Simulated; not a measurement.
Calculated ⁶⁷Zn NMR of the central transition for BaZnCl4

Cell: a computed structure from the Materials Project (it need not be an observed phase), taken as it stands.

Space group Pnna (No. 52); a = 7.2743, b = 9.9759, c = 9.6291 Å.

| site | Wyckoff | site symmetry | x | y | z |
| --- | --- | --- | --- | --- | --- |
| Ba | 4d | 2.. | 0.3187 | 0.2500 | 0.7500 |
| Zn | 4c | ..2 | 0.2500 | 0.0000 | 0.1752 |
| Cl9 | 8e | 1 | 0.5038 | 0.4634 | 0.1908 |
| Cl17 | 8e | 1 | 0.8347 | 0.6836 | 0.5518 |

One atom of each set is listed.

Computed with an electronic-structure code: DFT, PBE, plane waves and PAW, scalar-relativistic, 420 eV cutoff, Γ-centred 4×3×3 k-points, Fermi–Dirac smearing 0.02 eV.

⁶⁷Zn has I = 5/2 and Q = 122.0 mb (Pyykkö 2018); at 9.4 T its Larmor frequency is ν₀ = 25.1 MHz. Only the quadrupole interaction is simulated: positions count from each site's isotropic chemical shift, and shift anisotropy, dipolar and J coupling are left out.

Simulated pattern of one Zn site (static powder, Gaussian broadening 1 kHz):

offset (kHz), height and a bar:
```
   -30.73          0 
   -29.50          0 
   -28.27         11 ###
   -27.04         38 ###########
   -25.80         41 ############
   -24.57         43 #############
   -23.34         44 #############
   -22.11         46 ##############
   -20.88         48 ###############
   -19.65         51 ###############
   -18.42         54 ################
   -17.19         58 #################
   -15.96         64 ###################
   -14.72         74 ######################
   -13.49         94 ############################
   -12.26         82 #########################
   -11.03         69 #####################
    -9.80         63 ###################
    -8.57         59 ##################
    -7.34         57 #################
    -6.11         55 #################
    -4.88         54 ################
    -3.64         54 ################
    -2.41         53 ################
    -1.18         53 ################
     0.05         52 ################
     1.28         44 #############
     2.51         44 #############
     3.74         47 ##############
     4.97         51 ###############
     6.20         58 #################
     7.44         71 #####################
     8.67        100 ##############################
     9.90         66 ####################
    11.13         48 ##############
    12.36         42 #############
    13.59         37 ###########
    14.82         11 ###
    16.05          0 
    17.28          0
```

Problem. Which |C_Q| and η does the pattern imply?

Solution. The pattern spans 42.5 kHz before broadening and its centre of gravity is at -6.44 kHz, which fixes P_Q; the places of the horns and steps fix η. That gives P_Q = 5.19 MHz, |C_Q| = 5.08 MHz and η = 0.36. The sign of C_Q can't be read from the pattern.

Timing: the run behind this (24 atoms in its input) took 54 s of wall time on one thread of Intel Xeon 6975P-C (Granite Rapids). Command: `dft run input.yaml --threads 1 --pin off --max-ram 2560MiB --backend cpu --events-out ev --progress --plain --runs-dir out`. The host was shared, so the time is rough. The program was a development build.
